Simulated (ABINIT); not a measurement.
Crystal: Ag2S.

```
Ag S
1.0
     0.00000    3.12399    3.12399
     3.12399    0.00000    3.12399
     3.12399    3.12399    0.00000
Ag S
2 1
Direct
  0.25000 0.25000 0.25000
  0.75000 0.75000 0.75000
  0.00000 0.00000 0.00000
```

The cell is a database's computed one.

Base run:

* Program: ABINIT 10.8.3 (patched build)
* Functional: PBE
* Potentials or basis: JTH PAW PBE v2.0
* Cutoff: 544 eV
* k mesh: 7 × 7 × 7
* Occupations: fermi-dirac, width 0.05 eV
* Spin: no spin polarisation

Its results: band gap on the k mesh none (metal or under the smearing width); pressure -0.3 GPa.

**Question.** After a change of settings the same cell gave: band gap on the k mesh none (metal or under the smearing width); pressure 2.7 GPa. Which change was it?
A. functional from PBE to PBEsol; k mesh from 7 × 7 × 7 to 6 × 6 × 6
B. k mesh from 7 × 7 × 7 to 6 × 6 × 6
C. functional from PBE to RPBE
D. functional from PBE to PBEsol; k mesh from 7 × 7 × 7 to 3 × 3 × 3

**Answer.** C.

RPBE binds less tightly than PBE, so the same cell stands under more pressure.

Caveats: the PAW data sets were made with another functional, which shifts forces and pressure a little (some runs).

Run times: 10 timed runs behind this (inputs of 3 atoms) took 12 s to 2.1 min of wall time each (median 96 s), on one thread of Arm Neoverse V1 or Arm Neoverse V2. For example: PBE single point, 19 s; PBE band structure, 1.7 min. Launch command: `abinit run.abi > log 2>&1`. Each time covers all that its run computed. The hosts were shared, so the times are rough.
